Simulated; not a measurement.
# MnGaGe (P4/nmm): reference runs

Reference runs on MnGaGe: the cell as given and a disturbed copy.

All numbers are computed with an electronic-structure code; they aren't measurements. Logs are shortened: lines on timing, memory, paths and dates and some standing lists are left out, and cuts for length are marked.

## 1. Starting point

It takes space group P4/nmm (No. 129, tetragonal). Conventional cell: a = 3.946 Å, b = 3.946 Å, c = 5.911 Å, α = 90.00°, β = 90.00°, γ = 90.00°. Ge (site symmetry 4mm) is surrounded by 5 Ga at 2.50 to 2.79 Å and 4 Mn at 2.58 Å. Ga (site symmetry 4mm) has 5 Ge at 2.50 to 2.79 Å and 4 Mn at 2.64 Å as nearest neighbours. Around Mn (site symmetry -4m2) lie 4 Ge at 2.58 Å and 4 Ga at 2.64 Å and 4 Mn at 2.79 Å.

The cell is a database's computed one.

## 2. Single point, PBE, collinear spin, ferromagnetic start

The input, input.yaml:

```yaml
crystal:
  lattice:
    - [3.945957, 0.0, 0.0]
    - [0.0, 3.945957, 0.0]
    - [0.0, 0.0, 5.910882]
  atoms:
    - { symbol: Ge, position: [0.5, 0.0, 0.719053] }
    - { symbol: Ge, position: [0.0, 0.5, 0.280947] }
    - { symbol: Ga, position: [0.5, 0.0, 0.296227] }
    - { symbol: Ga, position: [0.0, 0.5, 0.703773] }
    - { symbol: Mn, position: [0.5, 0.5, 0.0], spin: 4.0 }
    - { symbol: Mn, position: [0.0, 0.0, 0.0], spin: 4.0 }
hamiltonian:
  xc: pbe
  pseudopotentials: { kind: paw }
magnetization:
  spin_polarized: true
kpoints:
  mp_grid: { grid: [7, 7, 5] }
scf:
  occupations: { method: fermi_dirac, width: 0.05 }
output:
  forces: true
  stress: true
  eigenvalues: true
```

Potentials or basis: built-in PAW.

Run with:

```sh
> dft run input.yaml --threads 2 --pin off --max-ram 5120MiB --backend cpu --events-out ev --progress --plain --runs-dir out
```

Standard output:

```text
Warning: RAYON_NUM_THREADS=2 ignored (pool sized by the plan → 2); use --threads N
Engine: dft, x86_64-unknown-linux-gnu
Pseudopotentials: kind: paw
Pseudopotential: Ge, paw, valence charge 14, recommended cutoff 420 eV (normal), Ge.paw
Pseudopotential: Ga, paw, valence charge 13, recommended cutoff 420 eV (normal), Ga.paw
Pseudopotential: Mn, paw, valence charge 15, recommended cutoff 420 eV (normal), Mn.paw
Functional definition: PBE
  parameter kappa = 0.804
  parameter beta = 0.06672455060314922
  exchange = pbe_x(kappa = kappa, mu = beta*pi^2/3)
  correlation = pbe_c(beta = beta)
Crystal: 6 atoms, lattice volume = 92.036 Å³
Basis set: ecut = 420 eV, 1803 PW (Γ), exchange–correlation on 54×54×80 points (8 copies of the dense FFT grid, shifted against one another)
Bands: 56, of which v1, the nominal top of the filled ones, is band 42 counted from 1 (41 counted from 0)
Symmetry: 16 space group operations
Space group: P4/nmm (ITA 129), of the structure as read, at distance tolerance 4.5e-5 Å
Magnetic group: BNS 129.411 (UNI 1071), of the structure as read, at distance tolerance 4.5e-5 Å
k-points: 30 of 245
Non-local potential: Ge, projectors of the file, l = 0: 2, l = 1: 2, l = 2: 3, l = 3: 1
Non-local potential: Ga, projectors of the file, l = 0: 2, l = 1: 2, l = 2: 3, l = 3: 1
Non-local potential: Mn, projectors of the file, l = 0: 3, l = 1: 2, l = 2: 3, l = 3: 1
PAW form: soft (Blöchl's): semilocal exchange-correlation on the pseudo side does not see the compensation charge
PAW one-centre angular grid: Ge, 590 points (default); XC on 64 Gauss nodes
PAW one-centre angular grid: Ga, 590 points (default); XC on 64 Gauss nodes
PAW one-centre angular grid: Mn, 590 points (default); XC on 64 Gauss nodes
Initial density: superposition of atomic densities (chi_scale 0.1, normalization cell)
Starting moments: Σ|m| = 8 μB on 2 of 6 sites
Initial wavefunctions: pseudopotential atomic-orbital guess
Functional: x = pbe(κ = 0.804, μ = 0.2195149727645171), c = pbe(β = 0.06672455060314922)
iter 1 solved again at ethr=2.71e-3 eV; its pass at ethr=3.10e-3 eV (dr2=2.28e0 eV) is discarded
SCF iter   1: F=—  HF=-23954.050586 eV  |F-HF|=—  |Δ(HF+E_count)|=         —  Δρ=9.11e-2 (↑9.11e-2 ↓7.16e-2)  dr2=2.30e0  dr2_m=5.28e0  M=4.295 μB ∫|m|=5.027 μB  β_m=0.30  ethr=2.71e-3  ⟨swp⟩=1.3  Hψ=14949  notcnv=0
Mixer restart at iter 1: flushing history
preconditioner: auto → Kerker (q_TF=auto, 2.687 Å⁻¹)  [metal: Δε(μ)=0.031 eV  Ē_g=16.948 eV  σ=0.050 eV  W_gap=0.15  n_scr=36 (ndim 8)  ℏωp=31.9 eV  f_vac=0.000  D(μ)=3.14/eV (n_scr^D=20)]
spin=Collinear: Kerker preconditioning applied to the charge; magnetization (m = ρ↑ − ρ↓) channel mixes plain (no charge-response kernel on spin).
SCF iter   2: F=—  HF=-23953.356394 eV  |F-HF|=—  |Δ(HF+E_count)|=   6.94e-1  Δρ=5.54e-2 (↑4.57e-2 ↓5.54e-2)  dr2=2.20e0  dr2_m=1.98e0  M=4.456 μB ∫|m|=5.250 μB  β_m=0.52  ethr=2.71e-3  ⟨swp⟩=2.0  Hψ=4239  notcnv=0
SCF iter   3: F=—  HF=-23954.571910 eV  |F-HF|=—  |Δ(HF+E_count)|=    1.22e0  Δρ=2.65e-2 (↑2.50e-2 ↓2.65e-2)  dr2=1.33e0  dr2_m=4.90e-1  M=4.183 μB ∫|m|=4.922 μB  β_m=0.71  ethr=2.61e-3  ⟨swp⟩=2.9  Hψ=5020  notcnv=0  defer=201
SCF iter   4: F=—  HF=-23954.259003 eV  |F-HF|=—  |Δ(HF+E_count)|=   3.13e-1  Δρ=6.88e-3 (↑6.88e-3 ↓3.73e-3)  dr2=4.14e-1  dr2_m=6.88e-3  M=4.032 μB ∫|m|=4.695 μB  β_m=0.76  ethr=1.58e-3  ⟨swp⟩=2.3  Hψ=4432  notcnv=0  defer=299
SCF iter   5: F=—  HF=-23954.242779 eV  |F-HF|=—  |Δ(HF+E_count)|=   1.62e-2  Δρ=9.91e-3 (↑6.28e-3 ↓9.91e-3)  dr2=2.22e-1  dr2_m=4.22e-3  M=4.022 μB ∫|m|=4.614 μB  β_m=0.88  ethr=4.93e-4  ⟨swp⟩=2.5  Hψ=4561  notcnv=0  defer=265
SCF iter   6: F=—  HF=-23954.312281 eV  |F-HF|=—  |Δ(HF+E_count)|=         —  Δρ=4.22e-3 (↑2.77e-3 ↓4.22e-3)  dr2=3.60e-2  dr2_m=9.02e-4  M=4.102 μB ∫|m|=4.725 μB  β_m=0.88  ethr=2.64e-4  ⟨swp⟩=2.2  Hψ=5590  notcnv=0  defer=265
Mixer restart at iter 6: flushing history
SCF iter   7: F=—  HF=-23954.328487 eV  |F-HF|=—  |Δ(HF+E_count)|=   1.62e-2  Δρ=6.37e-3 (↑6.37e-3 ↓2.24e-3)  dr2=1.94e-2  dr2_m=1.09e-2  M=4.190 μB ∫|m|=4.838 μB  β_m=0.69  ethr=4.29e-5  ⟨swp⟩=2.4  Hψ=6731  notcnv=0  defer=265
SCF iter   8: F=—  HF=-23954.313655 eV  |F-HF|=—  |Δ(HF+E_count)|=   1.48e-2  Δρ=2.05e-3 (↑2.05e-3 ↓1.27e-3)  dr2=1.81e-3  dr2_m=1.84e-3  M=4.173 μB ∫|m|=4.816 μB  β_m=0.85  ethr=2.31e-5  ⟨swp⟩=2.0  Hψ=5844  notcnv=0  defer=262
SCF iter   9: F=—  HF=-23954.312833 eV  |F-HF|=—  |Δ(HF+E_count)|=   8.22e-4  Δρ=1.66e-3 (↑1.66e-3 ↓3.05e-4)  dr2=2.39e-3  dr2_m=4.77e-4  M=4.186 μB ∫|m|=4.837 μB  β_m=0.66  ethr=2.15e-6  ⟨swp⟩=2.0  Hψ=5411  notcnv=0  defer=262
SCF iter  10: F=—  HF=-23954.312362 eV  |F-HF|=—  |Δ(HF+E_count)|=   4.71e-4  Δρ=4.68e-4 (↑4.68e-4 ↓2.24e-4)  dr2=3.80e-4  dr2_m=1.54e-5  M=4.184 μB ∫|m|=4.833 μB  β_m=0.83  ethr=2.15e-6  ⟨swp⟩=2.9  Hψ=5938  notcnv=0  defer=262
SCF iter  11: F=—  HF=-23954.312484 eV  |F-HF|=—  |Δ(HF+E_count)|=   1.22e-4  Δρ=2.50e-4 (↑2.50e-4 ↓5.87e-5)  dr2=1.05e-4  dr2_m=1.14e-5  M=4.182 μB ∫|m|=4.830 μB  β_m=0.87  ethr=4.52e-7  ⟨swp⟩=2.8  Hψ=5570  notcnv=0  defer=262
SCF iter  12: F=—  HF=-23954.312482 eV  |F-HF|=—  |Δ(HF+E_count)|=   1.71e-6  Δρ=4.76e-5 (↑4.76e-5 ↓4.47e-5)  dr2=1.36e-5  dr2_m=4.64e-7  M=4.182 μB ∫|m|=4.830 μB  β_m=0.75  ethr=1.25e-7  ⟨swp⟩=2.0  Hψ=5434  notcnv=0  defer=262
SCF iter  13: F=—  HF=-23954.312473 eV  |F-HF|=—  |Δ(HF+E_count)|=   9.05e-6  Δρ=2.02e-5 (↑1.81e-5 ↓2.02e-5)  dr2=3.74e-7  dr2_m=2.61e-7  M=4.183 μB ∫|m|=4.832 μB  β_m=0.88  ethr=1.61e-8  ⟨swp⟩=2.0  Hψ=5371  notcnv=0  defer=262
SCF iter  14: F=—  HF=-23954.312474 eV  |F-HF|=—  |Δ(HF+E_count)|=   4.00e-7  Δρ=4.02e-6 (↑4.02e-6 ↓4.01e-6)  dr2=7.07e-8  dr2_m=3.91e-9  M=4.183 μB ∫|m|=4.831 μB  β_m=0.94  ethr=4.46e-10  ⟨swp⟩=2.2  Hψ=4207  notcnv=0  defer=262
SCF iter  15: F=-23954.312474 eV  HF=-23954.312474 eV  |F-HF|=4.02e-9  |Δ(HF+E_count)|=   6.82e-8  Δρ=1.61e-6 (↑1.05e-6 ↓1.61e-6)  dr2=8.08e-9  dr2_m=2.06e-10  M=4.183 μB ∫|m|=4.832 μB  ethr=8.42e-11  ⟨swp⟩=7.8  Hψ=13176  notcnv=0
SCF 1 converged in 15 iterations: F = -23954.312474 eV  dr2 = 8.08e-9
SCF converged after 15 iterations
Magnetization: 4.1831 μB (44.0916 up, 39.9084 down)
Absolute magnetization: 4.8320 μB (∫|ρ↑−ρ↓|, with the PAW one-centre terms)
Spin contamination: 0.1820 ħ² per cell (⟨S²⟩ above its minimum at these occupations)
Per-site moments (μB) at R_I (Å): [(-0.05849868097968912, 1.0309507694194502), (-0.058498680979688966, 1.03095076941945), (-0.028075136694665423, 1.0309507694194502), (-0.028075136694664805, 1.03095076941945), (2.156874991939105, 1.0637690037269618), (2.1568749919391053, 1.0637690037269618)]
Free energy (F): -23954.312474 eV
Harris-Foulkes:  -23954.312474 eV  (|F-HF|=4.02e-9)
Internal energy: -23954.286862 eV  (E = F + TS)
E sigma→0 (E₀):  -23954.299668 eV
Entropy (-TS):   -0.025612 eV (-4.269 meV/atom)
Fermi energy:    13.654820 eV
--- Per-component energies (eV) ---
  E_band       = -656.647836
  E_kinetic    = 1070.632956
  E_local      = -11848.982200  (includes V_loc(G=0)·N_el)
  E_nonlocal   = 2170.988633
  E_hartree    = 5269.771011
  E_xc         = -519.369067
  E_vxc        = -539.968244  (∫ρ·V_xc dr)
  E_paw        = -10619.296893  (= ΣΔE_a)
  E_vpaw       = -2048.856585  (= ΣTr[D̂ρ^β])
  E_aug_tail   = 0.000053  (compensation charges beyond the density's cutoff)
  E_ewald      = -9478.031355
  E_smearing   = -0.025612  (= −TS)
  E_closure    = 0.000000  (closes the sum)
  Σ components = -23954.312474   (vs F -23954.312474, Δ=0.00e0)
--- Forces (eV/Å), atoms counted from 1 ---
  atom   1  Ge     0.00000000     0.00000000     0.17783016
  atom   2  Ge     0.00000000     0.00000000    -0.17783016
  atom   3  Ga     0.00000000     0.00000000    -0.12867991
  atom   4  Ga     0.00000000     0.00000000     0.12867991
  atom   5  Mn     0.00000000     0.00000000     0.00000000
  atom   6  Mn     0.00000000     0.00000000     0.00000000
  max |Σ_I F_I| component: 3.12e-17 eV/Å
--- Stress (GPa, compression-positive) ---
       -0.794939       0.000000       0.000000
        0.000000      -0.794939       0.000000
        0.000000       0.000000      -0.856586
  P = ⅓ Tr σ = -0.8155 GPa (-8.155 kbar)
--- Band table (eV; the first three rows and the last of 60) ---
  k-point 0 ↑: bands = ["-66.7081", "-66.6848", "-35.5377", "-35.5377", "-35.4463", "-35.4275", "-35.4275", "-35.4201", "-11.0875", "-11.0823", "-11.0804", "-11.0759", "-11.0450", "-11.0450", "-11.0382", "-11.0382", "-11.0361", "-11.0314", "-1.5050", "-1.4820", "-1.4565", "-1.4514", "-1.4310", "-1.4289", "-1.4289", "-1.4077", "-1.4027", "-1.4027", "1.2058", "4.3833", "7.0453", "7.8310", "9.8733", "9.8733", "10.7300", "10.8447", "10.8447", "10.9953", "11.6923", "11.9491", "12.0823", "12.0823", "12.5279", "12.9455", "13.7765", "16.0981", "16.0981", "17.1573", "17.2479", "18.3332", "18.3332", "18.4907", "18.7211", "19.8543", "19.8543", "22.4894"]
  k-point 1 ↑: bands = ["-66.7081", "-66.6848", "-35.5377", "-35.5377", "-35.4463", "-35.4275", "-35.4275", "-35.4201", "-11.0870", "-11.0828", "-11.0801", "-11.0762", "-11.0450", "-11.0450", "-11.0382", "-11.0382", "-11.0358", "-11.0314", "-1.4999", "-1.4799", "-1.4585", "-1.4504", "-1.4321", "-1.4288", "-1.4288", "-1.4103", "-1.4027", "-1.4027", "1.3713", "3.7358", "7.5370", "8.2840", "9.6821", "9.6821", "10.4767", "10.7303", "11.2135", "11.2135", "11.6281", "11.9799", "12.0951", "12.0951", "12.5278", "13.6779", "13.7765", "15.3076", "15.3076", "16.6115", "17.0306", "17.7525", "18.4979", "19.2021", "19.2021", "20.2181", "20.2181", "22.6491"]
  k-point 2 ↑: bands = ["-66.7081", "-66.6848", "-35.5377", "-35.5377", "-35.4463", "-35.4275", "-35.4275", "-35.4201", "-11.0858", "-11.0841", "-11.0796", "-11.0767", "-11.0450", "-11.0450", "-11.0381", "-11.0381", "-11.0353", "-11.0313", "-1.4906", "-1.4752", "-1.4632", "-1.4483", "-1.4342", "-1.4288", "-1.4288", "-1.4158", "-1.4027", "-1.4027", "1.8469", "2.7502", "7.8189", "9.4296", "9.4847", "9.4847", "10.0963", "10.7306", "11.3172", "11.7277", "11.7277", "12.0320", "12.2263", "12.2263", "12.5278", "13.7765", "14.2813", "14.2813", "14.7025", "15.1110", "16.7209", "17.3798", "18.5047", "20.3193", "20.3193", "21.2121", "21.2121", "21.6496"]
  k-point 29 ↓: bands = ["-64.3315", "-64.3303", "-33.2466", "-33.2405", "-33.1095", "-33.1080", "-33.1030", "-33.0968", "-11.1003", "-11.1002", "-11.0847", "-11.0846", "-11.0581", "-11.0577", "-11.0517", "-11.0513", "-11.0443", "-11.0441", "-1.5356", "-1.5354", "-1.4427", "-1.4415", "-1.4293", "-1.4277", "-1.4240", "-1.4211", "-1.4166", "-1.4143", "4.5740", "4.8268", "6.7724", "7.1247", "8.2970", "8.9317", "9.0926", "9.6159", "11.4411", "11.5388", "12.4691", "12.5918", "14.0269", "14.1858", "14.5412", "14.5727", "15.4375", "15.5681", "16.0640", "16.2893", "18.0866", "18.7494", "18.9334", "19.6684", "21.4789", "21.7812", "22.3973", "23.1216"]
```

It took 8 s on 2 threads of INTEL XEON PLATINUM 8581C at 2.30GHz (Emerald Rapids), shared host; peak memory 0.63 GiB.

Results:

```
Free energy            : -23954.3125 eV
Pressure               : -0.8 GPa
Largest force          : 0.178 eV/Å
Band gap on the k mesh : none (metal or under the smearing width)
Net moment             : 4.18 μB per cell
Absolute moment        : 4.83 μB per cell
Site moments           : Ge -0.06; Ga -0.03; Mn +2.16 μB
```

Forces on the atoms (eV/Å):
```
Ge   0.000  0.000  0.178
Ge   0.000  0.000 -0.178
Ga   0.000  0.000 -0.129
Ga   0.000  0.000  0.129
Mn   0.000  0.000  0.000
Mn   0.000  0.000  0.000
```

## 3. Single point, PBE, collinear spin, ferromagnetic start (atoms moved at random, drawn with an rms of 0.05 Å)

The input, input.yaml:

```yaml
crystal:
  lattice:
    - [3.945957, 0.0, 0.0]
    - [0.0, 3.945957, 0.0]
    - [0.0, 0.0, 5.910882]
  atoms:
    - { symbol: Ge, position: [0.497751, -0.001401, 0.723094] }
    - { symbol: Ge, position: [-0.011111, 0.499233, 0.283468] }
    - { symbol: Ga, position: [0.496301, 0.000245, 0.290211] }
    - { symbol: Ga, position: [0.006903, 0.484902, 0.703925] }
    - { symbol: Mn, position: [0.496769, 0.503966, -0.002941], spin: 4.0 }
    - { symbol: Mn, position: [-0.0028, -0.002406, -0.00453], spin: 4.0 }
hamiltonian:
  xc: pbe
  pseudopotentials: { kind: paw }
magnetization:
  spin_polarized: true
kpoints:
  mp_grid: { grid: [7, 7, 5] }
scf:
  occupations: { method: fermi_dirac, width: 0.05 }
output:
  forces: true
  stress: true
  eigenvalues: true
```

Potentials or basis: built-in PAW.

Run with:

```sh
> dft run input.yaml --threads 2 --pin off --max-ram 5120MiB --backend cpu --events-out ev --progress --plain --runs-dir out
```

It took 56 s on 2 threads of INTEL XEON PLATINUM 8581C at 2.30GHz (Emerald Rapids), shared host; peak memory 1.1 GiB.

The run converged. Its results:

```yaml
Free_energy: -23954.2858 eV
Pressure: -0.7 GPa
Largest_force: 0.468 eV/Å
Band_gap_on_the_k_mesh: none (metal or under the smearing width)
Net_moment: 4.09 μB per cell
Absolute_moment: 4.73 μB per cell
Site_moments: Ge -0.06; Ga -0.03; Mn +2.10 μB
```

Forces in eV/Å, atoms in the order of the input:
```
Ge   0.103 -0.095 -0.357
Ge   0.152 -0.001 -0.442
Ga  -0.078  0.019  0.204
Ga  -0.164  0.225  0.095
Mn   0.005 -0.118  0.199
Mn  -0.019 -0.031  0.301
```

Stress tensor (GPa, compression positive):
```
-0.49 -0.03  0.23
-0.03 -0.52 -0.25
 0.23 -0.25 -1.06
```

Levels at points of the mesh, in eV from the Fermi level:
Spin up:
| k point | band 41 | band 42 | band 43 | band 44 | band 45 | band 46 | band 47 | band 48 |
| --- | --- | --- | --- | --- | --- | --- | --- | --- |
| (0.00, 0.00, 0.00) | -1.57 | -1.56 | -1.12 | -0.71 | 0.14 | 2.46 | 2.46 | 3.52 |
Spin down:
| k point | band 38 | band 39 | band 40 | band 41 | band 42 | band 43 |
| --- | --- | --- | --- | --- | --- | --- |
| (0.00, 0.00, 0.00) | -1.86 | -0.81 | -0.51 | -0.33 | 0.51 | 0.52 |
